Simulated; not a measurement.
# WN2 (R-3m): band structure with r2SCAN

Aim: the band structure of WN2 with r2SCAN.

All numbers are computed with an electronic-structure code; they aren't measurements. Logs are shortened: lines on timing, memory, paths and dates and some standing lists are left out, and cuts for length are marked.

## 1. The crystal as given

Symmetry: R-3m, No. 166, trigonal system. The conventional cell has a = 2.890 Å, b = 2.890 Å, c = 16.400 Å, α = 90.00°, β = 90.00°, γ = 120.00°. W (site symmetry -3m) is surrounded by 6 W at 2.89 Å and 8 N at 2.90 to 3.06 Å. N (site symmetry 3m) is surrounded by 3 N at 1.70 Å.

## 2. Band structure, r2SCAN

Contents of input.yaml:

```yaml
crystal:
  lattice:
    - [1.445, 0.834271139, 5.4666666667]
    - [-1.445, 0.834271139, 5.4666666667]
    - [0.0, -1.668542278, 5.4666666667]
  atoms:
    - { symbol: W, position: [0.0, 0.0, 0.0] }
    - { symbol: "N", position: [0.823, 0.823, 0.823] }
    - { symbol: "N", position: [0.177, 0.177, 0.177] }
hamiltonian:
  xc: r2scan
  pseudopotentials: { kind: paw }
kpoints:
  mp_grid: { grid: [11, 11, 11] }
  band_path:
    path:
      - [[0.0, 0.0, 0.0], [0.5, 0.0, 0.0], [0.5, 0.1821933249, -0.1821933249]]
      - [[0.8178066751, 0.5, 0.1821933249], [0.5, 0.5, 0.5], [0.0, 0.0, 0.0], [0.3410966625, 0.0, -0.3410966625]]
      - [[0.6589033375, 0.3410966625, 0.0], [0.5, 0.5, 0.0], [0.6589033375, 0.6589033375, 0.1821933249], [0.5, 0.5, 0.5]]
      - [[0.5, 0.0, 0.0], [0.8178066751, 0.3410966625, 0.3410966625]]
    npoints: 14
scf:
  occupations: { method: fermi_dirac, width: 0.05 }
  n_extra_bands: 7
output:
  forces: true
  stress: true
  eigenvalues: true
  fatbands: false
```

Potentials or basis: built-in PAW.

Run with:

```bash
$ dft run input.yaml --threads 2 --pin off --max-ram 5632MiB --backend cpu --events-out ev --progress --plain --runs-dir out
```

Output:

```text
Warning: RAYON_NUM_THREADS=2 ignored (pool sized by the plan → 2); use --threads N
basis.fft_grid_basis auto: the FFT boxes are laid along the combinations [[1, 0, -1], [0, 1, -1], [0, 0, 1]] of the cell's own vectors, 2.890, 2.890 and 5.716 Å long. The dense box has 24×24×45 points. Along the cell's own vectors, as sized, it would have 45×45×45, 3.52 times as many. Of the 12 symmetry operations that the crystal satisfies within crystal.symmetry.tolerance (time reversal apart; of a slab, those that keep its plane) the dense box along the cell's own vectors carries 12, and the one as laid loses 8 of those. basis.fft_grid_basis: typed keeps the cell's own vectors: state it where this run's energies or levels are differenced outside the engine with another run's, or held beside a run that keeps those vectors.
scf.n_extra_bands = 7 over 12 filled bands (N_el = 24.0): the run solves 19 bands
Engine: dft, aarch64-unknown-linux-gnu
Pseudopotentials: kind: paw
Pseudopotential: W, paw, valence charge 14, recommended cutoff 500 eV (meta_gga), W.paw
Pseudopotential: N, paw, valence charge 5, recommended cutoff 500 eV (meta_gga), N.paw
Functional definition: r2SCAN
  parameter k0 = 0.174
  parameter k1 = 0.065
  parameter a1 = 4.9479
  exchange = r2scan_x(k0 = k0, k1 = k1, a1 = a1)
  correlation = r2scan_c
Crystal: 3 atoms, lattice volume = 39.541 Å³
Basis set: ecut = 500 eV, 997 PW (Γ), FFT grids on a1−a3, a2−a3, a3, exchange–correlation on 96×96×180 points (64 copies of the dense FFT grid, shifted against one another)
Bands: 19, of which v1, the nominal top of the filled ones, is band 12 counted from 1 (11 counted from 0)
Symmetry: 12 space group operations
Space group: R-3m (ITA 166), of the structure as read, at distance tolerance 3.4e-5 Å
k-points: 146 of 1331
Non-local potential: W, projectors of the file, l = 0: 3, l = 1: 2, l = 2: 2, l = 3: 1
Non-local potential: N, projectors of the file, l = 0: 2, l = 1: 2, l = 2: 1
PAW form: soft (Blöchl's): semilocal exchange-correlation on the pseudo side does not see the compensation charge
PAW frozen core: W, regenerated for the run's functional (the file was generated under x = pbe(κ = 0.804, μ = 0.2195149727645171), c = pbe(β = 0.06672455060314922))
PAW frozen core: N, regenerated for the run's functional (the file was generated under x = pbe(κ = 0.804, μ = 0.2195149727645171), c = pbe(β = 0.06672455060314922))
PAW one-centre angular grid: W, 590 points (default); XC on 160 Gauss nodes
PAW one-centre angular grid: N, 302 points (default); XC on 160 Gauss nodes
Initial density: superposition of atomic densities (neutral atoms: chi_scale 0, normalization atom), corrected by the library's trained network
Initial wavefunctions: pseudopotential atomic-orbital guess
Functional: x = r2scan, c = r2scan; τ floored in thin density (d = 2e-4 eV/Å³)
SCF iter   1: F=—  HF=-11157.919403 eV  |F-HF|=—  |Δ(HF+E_count)|=         —  Δρ=1.34e-2  dr2=1.20e-1  dr2_τ=4.69e-2  ethr=1.77e-3  ⟨swp⟩=5.7  Hψ=13502  notcnv=0  defer=11
preconditioner: auto → none  [metal: Δε(μ)=0.034 eV  Ē_g=10.497 eV  σ=0.050 eV  W_gap=0.17  n_scr=4 (ndim 8)  ℏωp=23.6 eV  f_vac=0.000  D(μ)=2.13/eV (n_scr^D=22)  sad-step TF]
SCF iter   2: F=—  HF=-11157.921084 eV  |F-HF|=—  |Δ(HF+E_count)|=   1.68e-3  Δρ=6.59e-3  dr2=1.07e-2  dr2_τ=3.72e-3  ethr=5.01e-4  ⟨swp⟩=2.0  Hψ=4726  notcnv=0  defer=133
SCF iter   3: F=—  HF=-11157.925823 eV  |F-HF|=—  |Δ(HF+E_count)|=   4.74e-3  Δρ=6.33e-3  dr2=5.83e-2  dr2_τ=2.33e-3  ethr=4.47e-5  ⟨swp⟩=2.7  Hψ=4937  notcnv=0  defer=133
SCF iter   4: F=—  HF=-11157.921904 eV  |F-HF|=—  |Δ(HF+E_count)|=   3.92e-3  Δρ=3.37e-3  dr2=1.10e-2  dr2_τ=3.93e-4  ethr=4.47e-5  ⟨swp⟩=2.2  Hψ=3914  notcnv=0  defer=133
SCF iter   5: F=—  HF=-11157.921113 eV  |F-HF|=—  |Δ(HF+E_count)|=   7.91e-4  Δρ=6.94e-4  dr2=3.16e-4  dr2_τ=4.91e-6  ethr=4.47e-5  ⟨swp⟩=1.0  Hψ=3936  notcnv=0  defer=130
SCF iter   6: F=—  HF=-11157.921109 eV  |F-HF|=—  |Δ(HF+E_count)|=   4.26e-6  Δρ=1.24e-4  dr2=6.19e-6  dr2_τ=3.71e-7  ethr=1.32e-6  ⟨swp⟩=1.0  Hψ=2653  notcnv=0  defer=130
SCF iter   7: F=—  HF=-11157.921111 eV  |F-HF|=—  |Δ(HF+E_count)|=   2.78e-6  Δρ=1.72e-5  dr2=8.21e-8  dr2_τ=1.35e-8  ethr=4.17e-10  ⟨swp⟩=7.5  Hψ=12584  notcnv=0
SCF iter   8: F=-11157.921111 eV  HF=-11157.921111 eV  |F-HF|=7.48e-9  |Δ(HF+E_count)|=   5.25e-8  Δρ=4.84e-6  dr2=1.37e-8  dr2_τ=5.19e-10  ethr=3.42e-10  ⟨swp⟩=2.3  Hψ=8733  notcnv=0
SCF 1 converged in 8 iterations: F = -11157.921111 eV  dr2 = 1.37e-8
NSCF: frozen V_eff on 130 k-points
SCF converged after 8 iterations
Free energy (F): -11157.921111 eV
Harris-Foulkes:  -11157.921111 eV  (|F-HF|=7.48e-9)
Internal energy: -11157.901746 eV  (E = F + TS)
E sigma→0 (E₀):  -11157.911429 eV
Entropy (-TS):   -0.019365 eV (-6.455 meV/atom)
Fermi energy:    11.718318 eV
--- Per-component energies (eV) ---
  E_band       = -218.936209
  E_kinetic    = 686.274580
  E_local      = -1248.374567  (includes V_loc(G=0)·N_el)
  E_nonlocal   = 96.054649
  E_hartree    = 404.194545
  E_xc         = -359.145602
  E_vxc        = -417.508978  (∫ρ·V_xc dr)
  E_paw        = -8846.773809  (= ΣΔE_a)
  E_vpaw       = -167.235635  (= ΣTr[D̂ρ^β])
  E_aug_tail   = -0.000017  (compensation charges beyond the density's cutoff)
  E_vtau       = 23.465406  (kinetic-family band-sum trace: ∫τ·v_τ [+ j·A + Jᵃ·Aᵃ] dr)
  E_ewald      = -1889.484446
  E_core_change = -0.647078  (= ΣΔE_core)
  E_smearing   = -0.019365  (= −TS)
  E_closure    = 0.000000  (closes the sum)
  Σ components = -11157.921111   (vs F -11157.921111, Δ=0.00e0)
--- Forces (eV/Å), atoms counted from 1 ---
  atom   1  W     -0.00000000     0.00000000     0.00000000
  atom   2  N      0.00000000    -0.00000000    -0.42274176
  atom   3  N      0.00000000     0.00000000     0.42274176
  max |Σ_I F_I| component: 2.31e-33 eV/Å
--- Stress (GPa, compression-positive) ---
      -25.155539       0.000000       0.000000
        0.000000     -25.155539       0.000000
        0.000000       0.000000     -18.387710
  P = ⅓ Tr σ = -22.8996 GPa (-228.996 kbar)
--- Band table (eV; the first three rows and the last of 146) ---
  k-point 0: bands = ["-64.6809", "-28.5902", "-27.6163", "-27.6163", "-9.6551", "3.0156", "5.0036", "6.2970", "6.2970", "6.9471", "10.8344", "11.4099", "11.4099", "13.7574", "14.1471", "14.1471", "14.2702", "14.2702", "17.2110"]
  k-point 1: bands = ["-64.6759", "-28.5818", "-27.6823", "-27.6316", "-9.5105", "2.7140", "5.0594", "5.3753", "6.0991", "8.3869", "10.9504", "11.1435", "11.6887", "13.2913", "13.5699", "14.0551", "14.4799", "14.6288", "17.9518"]
  k-point 2: bands = ["-64.6623", "-28.5589", "-27.8566", "-27.6724", "-9.0824", "1.4412", "4.6414", "5.6284", "6.3085", "9.6767", "10.5680", "11.2678", "12.2443", "12.4976", "12.8961", "13.8457", "14.9007", "15.5049", "19.2581"]
  k-point 145: bands = ["-64.6759", "-28.5823", "-27.6823", "-27.6316", "-9.4758", "2.2502", "4.5162", "6.1121", "6.4946", "8.2545", "11.0677", "11.5022", "11.6593", "13.5256", "13.8692", "14.0063", "14.4049", "14.6633", "16.5478"]
```

It took 8.3 s on 2 threads of Arm Neoverse V2, shared host; peak memory 0.5 GiB.

Results:

| Property | Result |
| --- | --- |
| Free energy | -11157.9211 eV |
| Pressure | -22.9 GPa |
| Largest force | 0.423 eV/Å |
| Band gap on the k mesh | none (metal or under the smearing width) |

Forces in eV/Å, atoms in the order of the input:
```
W    0.000  0.000  0.000
N    0.000  0.000 -0.423
N    0.000  0.000  0.423
```

Stress tensor (GPa, compression positive):
```
-25.16   0.00   0.00
  0.00 -25.16   0.00
  0.00   0.00 -18.39
```

Levels at the corners of the path, in eV from the Fermi level:
| point | band 10 | band 11 | band 12 | band 13 | band 14 | band 15 |
| --- | --- | --- | --- | --- | --- | --- |
| Γ | -4.77 | -0.88 | -0.31 | -0.31 | 2.04 | 2.43 |
| L | -3.84 | -1.18 | -0.51 | 1.16 | 1.50 | 2.79 |
| B1 | -1.45 | -1.21 | -0.45 | -0.41 | 1.54 | 3.03 |
| B | -1.45 | -1.21 | -0.45 | -0.41 | 1.54 | 3.03 |
| Z | -4.85 | -0.34 | -0.34 | 0.17 | 1.77 | 2.37 |
| Γ | -4.77 | -0.88 | -0.31 | -0.31 | 2.04 | 2.43 |
| X | -1.35 | -1.29 | -0.60 | -0.28 | 1.52 | 3.18 |
| Q | -1.35 | -1.29 | -0.60 | -0.28 | 1.52 | 3.18 |
| F | -2.60 | -2.27 | -0.69 | 1.34 | 2.02 | 3.12 |
| P1 | -3.23 | -1.77 | -0.43 | 1.38 | 1.58 | 3.12 |
| Z | -4.85 | -0.34 | -0.34 | 0.17 | 1.77 | 2.37 |
| L | -3.84 | -1.18 | -0.51 | 1.16 | 1.50 | 2.79 |
| P | -3.23 | -1.77 | -0.43 | 1.38 | 1.58 | 3.12 |

Caveat: so large a pressure means that the cell lies far from this level's equilibrium, or that cutoff or potentials fall short; spin-orbit coupling is left out, which moves the levels of the heavy elements; the PAW data sets come from PBE, with cores solved anew for the run's functional, which leaves a small shift of forces and pressure.
